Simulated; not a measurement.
# What moves the field gradients of TiZnH12O6F6?

Cell of run 1: a Materials Project structure (computed, not necessarily an observed phase), atoms as given.

Space group R-3:H (No. 148); a = 9.3898, c = 9.5658 Å, γ = 120.00°.

| site | Wyckoff | site symmetry | x | y | z |
| --- | --- | --- | --- | --- | --- |
| Ti | 3b | -3. | 0.0000 | 0.0000 | 0.5000 |
| Zn | 3a | -3. | 0.0000 | 0.0000 | 0.0000 |
| H3 | 18f | 1 | 0.1616 | 0.9643 | 0.7789 |
| H4 | 18f | 1 | 0.3748 | 0.2193 | 0.4626 |
| O | 18f | 1 | 0.4772 | 0.3250 | 0.4590 |
| F | 18f | 1 | 0.1422 | 0.1821 | 0.6130 |

One atom of each set is listed; the run and its k-mesh use a cell of 26 atoms with edges of 6.29, 6.29, 6.29 Å.

Relaxed positions (PBE, cell held):

Ti (0.0000, 0.0000, 0.5000)
Zn (0.0000, 0.0000, 0.0000)
H3 (0.1604, 0.9632, 0.7800)
H4 (0.3749, 0.2359, 0.4483)
O (0.4828, 0.3361, 0.4552)
F (0.1118, 0.1882, 0.6129)

All runs are DFT with the program (plane waves and PAW, scalar-relativistic unless spin–orbit coupling is named, Γ-centred meshes, Fermi–Dirac smearing where given) in this cell.

Run 1: PBE, atoms as given; 420 eV, 4×4×4 k-points, smearing 0.02 eV.
Run 2: PBE, atoms relaxed; 420 eV, 4×4×4 k-points, smearing 0.02 eV.
Run 3: r2SCAN, at the relaxed atoms; 500 eV, 4×4×4 k-points, smearing 0.02 eV.

| run | H4 V_zz (η) | O V_zz (η) | F V_zz (η) |
| --- | --- | --- | --- |
| 1 | 3.78 (0.11) | -14.75 (0.67) | 3.53 (0.22) |
| 2 | ? | ? | ? |
| 3 | 3.52 (0.12) | -14.45 (0.70) | 4.07 (0.48) |

V_zz in 10²¹ V/m²; 3 of the 6 sets of like atoms are followed.

Task: Estimate the row of run 2.

Result: H4: 3.61 (0.12); O: -14.18 (0.69); F: 3.93 (0.55). It lies nearest to run 3, from whose tensors on these sites it differs by 0.38 at most (largest principal value of the difference, on O). Taken one at a time, the positions of the atoms (as given or relaxed) move the tensors on these sites by up to 3.21 (largest principal value of the change, on O), the functional (r2SCAN with its higher cutoff) by 0.38 (O).

The lattice is static: at room temperature water may turn and average the couplings of its hydrogen. In run 3 the atoms aren't at the calculated equilibrium (largest force 0.45 eV/Å).

Run times: 3 timed runs behind this (inputs of 26 atoms) took 27 to 78 s of wall time each, on one thread of Arm Neoverse V2. Launch command: `dft run input.yaml --threads 1 --pin off --max-ram 2560MiB --backend cpu --events-out ev --progress --plain --runs-dir out`. The hosts were shared with other jobs. The program was a development build.
